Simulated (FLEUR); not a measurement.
# Bi2Te2Se (R-3m) in FLEUR: notebook, part 2 of 2

FLEUR MaX-R8.1 (later development tree). Earlier steps stand in the parts before.

## 4. Band structure, r2SCAN

Changes to inp.xml since step 3:

```diff
@@ -7,5 +7,8 @@
       <cutoffs Kmax="4.1" Gmax="12.7" GmaxXC="12.7" numbands="0"/>
-      <scfLoop itmax="60" minDistance="0.00001" maxIterBroyd="15" imix="Anderson" alpha="0.05" precondParam="0.0" spinf="2.0" sdNocoIR="T"/>
-      <coreElectrons ctail="T" frcor="F" kcrel="0" coretail_lmax="0"/>
-      <xcFunctional name="vwn" relativisticCorrections="F"/>
+      <scfLoop itmax="80" minDistance="0.0001" maxIterBroyd="30" imix="Anderson" alpha="0.05" precondParam="0.0" spinf="2.0" sdNocoIR="T"/>
+      <coreElectrons ctail="F" frcor="F" kcrel="0" coretail_lmax="0"/>
+      <xcFunctional name="LibXC" relativisticCorrections="F">
+         <LibXCName exchange="mgga_x_r2scan" correlation="mgga_c_r2scan"/>
+         <AuxGGA exchange="117" correlation="130"/>
+      </xcFunctional>
       <magnetism jspins="1"/>
```

File crystal.txt:

```
Bi2Te2Se
&input cartesian=F /
2.1609687617  1.2476358963  10.5855712543
-2.1609687617  1.2476358963  10.5855712543
0.0000000000  -2.4952717926  10.5855712543
1.8897261246
1.0 1.0 1.0

5
83 0.3917212400  0.3917212400  0.3917212400
83 0.6082787600  0.6082787600  0.6082787600
52 0.7804048700  0.7804048700  0.7804048700
52 0.2195951300  0.2195951300  0.2195951300
34 0.0000000000  0.0000000000  0.0000000000

&kpt div1=7 div2=7 div3=7 gamma=T /
```

Changes to inp.xml (bands) since step 3:

```diff
@@ -7,5 +7,8 @@
       <cutoffs Kmax="4.1" Gmax="12.7" GmaxXC="12.7" numbands="0"/>
-      <scfLoop itmax="60" minDistance="0.00001" maxIterBroyd="15" imix="Anderson" alpha="0.05" precondParam="0.0" spinf="2.0" sdNocoIR="T"/>
-      <coreElectrons ctail="T" frcor="F" kcrel="0" coretail_lmax="0"/>
-      <xcFunctional name="vwn" relativisticCorrections="F"/>
+      <scfLoop itmax="80" minDistance="0.0001" maxIterBroyd="30" imix="Anderson" alpha="0.05" precondParam="0.0" spinf="2.0" sdNocoIR="T"/>
+      <coreElectrons ctail="F" frcor="F" kcrel="0" coretail_lmax="0"/>
+      <xcFunctional name="LibXC" relativisticCorrections="F">
+         <LibXCName exchange="mgga_x_r2scan" correlation="mgga_c_r2scan"/>
+         <AuxGGA exchange="117" correlation="130"/>
+      </xcFunctional>
       <magnetism jspins="1"/>
```

Potentials or basis: all-electron, FLAPW.

On the command line:

```
inpgen -f crystal.txt -profile fastHighL
# inp.xml edited to the form shown
mpirun -n 4 fleur_MPI -pe_per_kpt 1
mpirun -n 4 fleur_MPI -pe_per_kpt 1   # second run, on inp.xml (bands)
```

Standard output:

```text
Welcome to FLEUR        (www.flapw.de)
      MaX-Release 8.1          (www.max-centre.eu)

 func_ids         498         497         498         497
 func_ids         498         497         498         497
 MetaGGA potential functional detected - V_tau will be computed
 Auxiliary Potential for radial basis: exchange=         117  correlation=         130
 func_ids         498         497         498         497
 func_ids         498         497         498         497
 MetaGGA potential functional detected - V_tau will be computed
 Auxiliary Potential for radial basis: exchange=         117  correlation=         130
The functional 'Re-regularized SCAN exchange by Furness et al' is an exchange functional, it belongs to the 'MGGA' family and is defined in the reference(s):
[1] J. W. Furness, A. D. Kaplan, J. Ning, J. P. Perdew, and J. Sun.,  J. Phys. Chem. Lett. 11, 8208-8215 (2020)
[2] J. W. Furness, A. D. Kaplan, J. Ning, J. P. Perdew, and J. Sun.,  J. Phys. Chem. Lett. 11, 9248-9248 (2020)
The functional 'Re-regularized SCAN correlation by Furness et al' is a correlation functional, it belongs to the 'MGGA' family and is defined in the reference(s):
[1] J. W. Furness, A. D. Kaplan, J. Ning, J. P. Perdew, and J. Sun.,  J. Phys. Chem. Lett. 11, 8208-8215 (2020)
[2] J. W. Furness, A. D. Kaplan, J. Ning, J. P. Perdew, and J. Sun.,  J. Phys. Chem. Lett. 11, 9248-9248 (2020)
 Using same functional for VXC and EXC
 MetaGGA potential functional detected - V_tau will be computed
[... 10 lines left out ...]
[2] J. W. Furness, A. D. Kaplan, J. Ning, J. P. Perdew, and J. Sun.,  J. Phys. Chem. Lett. 11, 9248-9248 (2020)
The functional 'Re-regularized SCAN correlation by Furness et al' is a correlation functional, it belongs to the 'MGGA' family and is defined in the reference(s):
[1] J. W. Furness, A. D. Kaplan, J. Ning, J. P. Perdew, and J. Sun.,  J. Phys. Chem. Lett. 11, 8208-8215 (2020)
[2] J. W. Furness, A. D. Kaplan, J. Ning, J. P. Perdew, and J. Sun.,  J. Phys. Chem. Lett. 11, 9248-9248 (2020)
 Using same functional for VXC and EXC
 MetaGGA potential functional detected - V_tau will be computed
 Auxiliary Potential for radial basis: exchange=         117  correlation=         130
The functional 'Re-regularized SCAN exchange by Furness et al' is an exchange functional, it belongs to the 'MGGA' family and is defined in the reference(s):
[1] J. W. Furness, A. D. Kaplan, J. Ning, J. P. Perdew, and J. Sun.,  J. Phys. Chem. Lett. 11, 8208-8215 (2020)
[2] J. W. Furness, A. D. Kaplan, J. Ning, J. P. Perdew, and J. Sun.,  J. Phys. Chem. Lett. 11, 9248-9248 (2020)
The functional 'Re-regularized SCAN correlation by Furness et al' is a correlation functional, it belongs to the 'MGGA' family and is defined in the reference(s):
[1] J. W. Furness, A. D. Kaplan, J. Ning, J. P. Perdew, and J. Sun.,  J. Phys. Chem. Lett. 11, 8208-8215 (2020)
[2] J. W. Furness, A. D. Kaplan, J. Ning, J. P. Perdew, and J. Sun.,  J. Phys. Chem. Lett. 11, 9248-9248 (2020)
 Using same functional for VXC and EXC

 ========== k-point set info ==========
 Selected k-point list: default-1
 k-point list type: mesh
 7 x 7 x 7
 Number of k points: 44

 ------------Calculation Setup---------------------------
 Number of MPI-tasks      :            4
 Number of PE/node        :            4
 Number of OMP-threads    :            1
 Using exactly            1  PE per kpt
 Using exactly            1  PE per kpt
 k-points in parallel     :            4
 pe's per k-point         :            1
 No of k-point loops      :           11
 Using exactly            1  PE per kpt
 Using exactly            1  PE per kpt
 Eigenvalue solver        :       lapack
 Number of basis functions:         1571
 Approximate size of matrices (H+S) per k-point:         0.037 GB
 --------------------------------------------------------
The functional 'Hammer, Hansen, and Norskov' is an exchange functional, it belongs to the 'GGA' family and is defined in the reference(s):
[1] B. Hammer, L. B. Hansen, and J. K. Nørskov.,  Phys. Rev. B 59, 7413 (1999)
The functional 'Perdew, Burke & Ernzerhof' is a correlation functional, it belongs to the 'GGA' family and is defined in the reference(s):
[1] J. P. Perdew, K. Burke, and M. Ernzerhof.,  Phys. Rev. Lett. 77, 3865 (1996)
[2] J. P. Perdew, K. Burke, and M. Ernzerhof.,  Phys. Rev. Lett. 78, 1396 (1997)
The functional 'Hammer, Hansen, and Norskov' is an exchange functional, it belongs to the 'GGA' family and is defined in the reference(s):
[1] B. Hammer, L. B. Hansen, and J. K. Nørskov.,  Phys. Rev. B 59, 7413 (1999)
The functional 'Perdew, Burke & Ernzerhof' is a correlation functional, it belongs to the 'GGA' family and is defined in the reference(s):
[1] J. P. Perdew, K. Burke, and M. Ernzerhof.,  Phys. Rev. Lett. 77, 3865 (1996)
[2] J. P. Perdew, K. Burke, and M. Ernzerhof.,  Phys. Rev. Lett. 78, 1396 (1997)
 Using same functional for VXC and EXC
 Using auxiliary GGA potential for the first iteration of MetaGGA calculation.
The functional 'Hammer, Hansen, and Norskov' is an exchange functional, it belongs to the 'GGA' family and is defined in the reference(s):
[1] B. Hammer, L. B. Hansen, and J. K. Nørskov.,  Phys. Rev. B 59, 7413 (1999)
The functional 'Perdew, Burke & Ernzerhof' is a correlation functional, it belongs to the 'GGA' family and is defined in the reference(s):
[1] J. P. Perdew, K. Burke, and M. Ernzerhof.,  Phys. Rev. Lett. 77, 3865 (1996)
[2] J. P. Perdew, K. Burke, and M. Ernzerhof.,  Phys. Rev. Lett. 78, 1396 (1997)
 Using same functional for VXC and EXC
 Using auxiliary GGA potential for the first iteration of MetaGGA calculation.
The functional 'Hammer, Hansen, and Norskov' is an exchange functional, it belongs to the 'GGA' family and is defined in the reference(s):
[1] B. Hammer, L. B. Hansen, and J. K. Nørskov.,  Phys. Rev. B 59, 7413 (1999)
The functional 'Perdew, Burke & Ernzerhof' is a correlation functional, it belongs to the 'GGA' family and is defined in the reference(s):
[1] J. P. Perdew, K. Burke, and M. Ernzerhof.,  Phys. Rev. Lett. 77, 3865 (1996)
[2] J. P. Perdew, K. Burke, and M. Ernzerhof.,  Phys. Rev. Lett. 78, 1396 (1997)
 Using same functional for VXC and EXC
 Using auxiliary GGA potential for the first iteration of MetaGGA calculation.
 Using same functional for VXC and EXC
 Using auxiliary GGA potential for the first iteration of MetaGGA calculation.
 Reset of history
 Reset of history
 Iteration:     1   Distance:      37.18342398 me/bohr^3
The functional 'Hammer, Hansen, and Norskov' is an exchange functional, it belongs to the 'GGA' family and is defined in the reference(s):
[1] B. Hammer, L. B. Hansen, and J. K. Nørskov.,  Phys. Rev. B 59, 7413 (1999)
The functional 'Perdew, Burke & Ernzerhof' is a correlation functional, it belongs to the 'GGA' family and is defined in the reference(s):
[1] J. P. Perdew, K. Burke, and M. Ernzerhof.,  Phys. Rev. Lett. 77, 3865 (1996)
[2] J. P. Perdew, K. Burke, and M. Ernzerhof.,  Phys. Rev. Lett. 78, 1396 (1997)
 Using same functional for VXC and EXC
The functional 'Hammer, Hansen, and Norskov' is an exchange functional, it belongs to the 'GGA' family and is defined in the reference(s):
[1] B. Hammer, L. B. Hansen, and J. K. Nørskov.,  Phys. Rev. B 59, 7413 (1999)
The functional 'Perdew, Burke & Ernzerhof' is a correlation functional, it belongs to the 'GGA' family and is defined in the reference(s):
[1] J. P. Perdew, K. Burke, and M. Ernzerhof.,  Phys. Rev. Lett. 77, 3865 (1996)
[2] J. P. Perdew, K. Burke, and M. Ernzerhof.,  Phys. Rev. Lett. 78, 1396 (1997)
 Using same functional for VXC and EXC
The functional 'Hammer, Hansen, and Norskov' is an exchange functional, it belongs to the 'GGA' family and is defined in the reference(s):
[1] B. Hammer, L. B. Hansen, and J. K. Nørskov.,  Phys. Rev. B 59, 7413 (1999)
The functional 'Perdew, Burke & Ernzerhof' is a correlation functional, it belongs to the 'GGA' family and is defined in the reference(s):
[1] J. P. Perdew, K. Burke, and M. Ernzerhof.,  Phys. Rev. Lett. 77, 3865 (1996)
[... 620 lines left out ...]
 Using same functional for VXC and EXC
The functional 'Hammer, Hansen, and Norskov' is an exchange functional, it belongs to the 'GGA' family and is defined in the reference(s):
[1] B. Hammer, L. B. Hansen, and J. K. Nørskov.,  Phys. Rev. B 59, 7413 (1999)
The functional 'Perdew, Burke & Ernzerhof' is a correlation functional, it belongs to the 'GGA' family and is defined in the reference(s):
[1] J. P. Perdew, K. Burke, and M. Ernzerhof.,  Phys. Rev. Lett. 77, 3865 (1996)
[2] J. P. Perdew, K. Burke, and M. Ernzerhof.,  Phys. Rev. Lett. 78, 1396 (1997)
 Using same functional for VXC and EXC
The functional 'Hammer, Hansen, and Norskov' is an exchange functional, it belongs to the 'GGA' family and is defined in the reference(s):
[1] B. Hammer, L. B. Hansen, and J. K. Nørskov.,  Phys. Rev. B 59, 7413 (1999)
The functional 'Perdew, Burke & Ernzerhof' is a correlation functional, it belongs to the 'GGA' family and is defined in the reference(s):
[1] J. P. Perdew, K. Burke, and M. Ernzerhof.,  Phys. Rev. Lett. 77, 3865 (1996)
[2] J. P. Perdew, K. Burke, and M. Ernzerhof.,  Phys. Rev. Lett. 78, 1396 (1997)
 Using same functional for VXC and EXC
 Iteration:    27   Distance:       0.00002102 me/bohr^3

 ********************************************************************
 Run finished successfully
 Stop message:
   all done
 ********************************************************************
```

It took 16 min on 4 MPI ranks of Arm Neoverse V2, shared host.

What came out:

```yaml
Free_energy: -1610423.8630 eV
Band_gap_on_the_k_mesh: 0.74 eV, direct
Band_gap_along_the_path: 0.74 eV, direct
Valence_electrons_inside_the_program's_atomic_spheres: Bi 18.69; Te 19.72; Se 15.15 (radii Bi 2.66, Te 2.53, Se 2.66 bohr)
```

Levels at the corners of the path, in eV from the valence-band top:
| point | band 49 | band 50 | band 51 | band 52 | band 53 | band 54 |
| --- | --- | --- | --- | --- | --- | --- |
| Γ | -0.71 | -0.71 | 0.00 | 0.74 | 1.51 | 1.51 |
| L | -1.67 | -0.94 | -0.58 | 1.35 | 2.17 | 3.11 |
| B1 | -1.56 | -0.82 | -0.60 | 1.84 | 2.55 | 3.13 |
| B | -1.56 | -0.82 | -0.60 | 1.84 | 2.55 | 3.13 |
| Z | -0.82 | -0.82 | -0.49 | 1.06 | 1.67 | 1.67 |
| Γ | -0.71 | -0.71 | 0.00 | 0.74 | 1.51 | 1.51 |
| X | -1.54 | -0.87 | -0.60 | 1.85 | 2.78 | 2.88 |
| Q | -1.54 | -0.87 | -0.60 | 1.85 | 2.78 | 2.88 |
| F | -1.39 | -1.16 | -0.99 | 1.89 | 1.95 | 2.59 |
| P1 | -1.16 | -1.10 | -1.05 | 1.77 | 2.10 | 2.45 |
| Z | -0.82 | -0.82 | -0.49 | 1.06 | 1.67 | 1.67 |
| L | -1.67 | -0.94 | -0.58 | 1.35 | 2.17 | 3.11 |
| P | -1.16 | -1.10 | -1.05 | 1.77 | 2.10 | 2.45 |

Core levels (eV from the Fermi level):
| atom | levels |
| --- | --- |
| 1 Bi | 1s1/2 -90523.4, 2s1/2 -16247.1, 2p1/2 -15606.2, 2p3/2 -13286.1, 3s1/2 -3918.8, 3p1/2 -3630.0, 3p3/2 -3110.5, 4s1/2 -896.9, 3d3/2 -2638.9, 3d5/2 -2528.8, 4p1/2 -771.4, 4p3/2 -643.4, 5s1/2 -153.6, 4d3/2 -439.8, 4d5/2 -415.9, 4f5/2 -151.7, 4f7/2 -146.2 |
| 2 Bi | 1s1/2 -90523.4, 2s1/2 -16247.1, 2p1/2 -15606.2, 2p3/2 -13286.1, 3s1/2 -3918.8, 3p1/2 -3630.0, 3p3/2 -3110.5, 4s1/2 -896.9, 3d3/2 -2638.9, 3d5/2 -2528.8, 4p1/2 -771.4, 4p3/2 -643.4, 5s1/2 -153.6, 4d3/2 -439.8, 4d5/2 -415.9, 4f5/2 -151.7, 4f7/2 -146.2 |
| 3 Te | 1s1/2 -31604.1, 2s1/2 -4840.7, 2p1/2 -4534.4, 2p3/2 -4260.0, 3s1/2 -959.3, 3p1/2 -833.5, 3p3/2 -782.3, 4s1/2 -159.1, 3d3/2 -560.7, 3d5/2 -550.0 |
| 4 Te | 1s1/2 -31604.1, 2s1/2 -4840.7, 2p1/2 -4534.4, 2p3/2 -4260.0, 3s1/2 -959.3, 3p1/2 -833.5, 3p3/2 -782.3, 4s1/2 -159.1, 3d3/2 -560.7, 3d5/2 -550.0 |
| 5 Se | 1s1/2 -12495.7, 2s1/2 -1600.2, 2p1/2 -1434.5, 2p3/2 -1392.7, 3s1/2 -207.2, 3p1/2 -150.6, 3p3/2 -144.7 |

Caveat: the meta-GGA is that of a development version, with a GGA for the radial functions and cores and without core tails; spin-orbit coupling is left out, which as a rule narrows the gap of such compounds by several tenths of an eV.

## 5. Overview

| level | max iterations | mixer history | density convergence | gap on the mesh (eV) |
| --- | --- | --- | --- | --- |
| PBEsol | 60 | 15 | 1e-05 me/bohr^3 | 0.41 |
| LDA | 60 | 15 | 1e-05 me/bohr^3 | 0.37 |
| r2SCAN | 80 | 30 | 0.0001 me/bohr^3 | 0.74 |

Alike in all rows: task band structure; potentials or basis all-electron, FLAPW; no spin polarisation; cell as given; k mesh 7 × 7 × 7; smearing fermi-dirac 0.05 eV; kmax 4.1 1/bohr.

On the cell as given the gap runs from 0.37 eV (LDA) to 0.74 eV (r2SCAN).

Caveats: spin-orbit coupling is left out, which as a rule narrows the gap of such compounds by several tenths of an eV; the meta-GGA is that of a development version, with a GGA for the radial functions and cores and without core tails (some runs).

Compare energies only between runs with the same functional and basis.
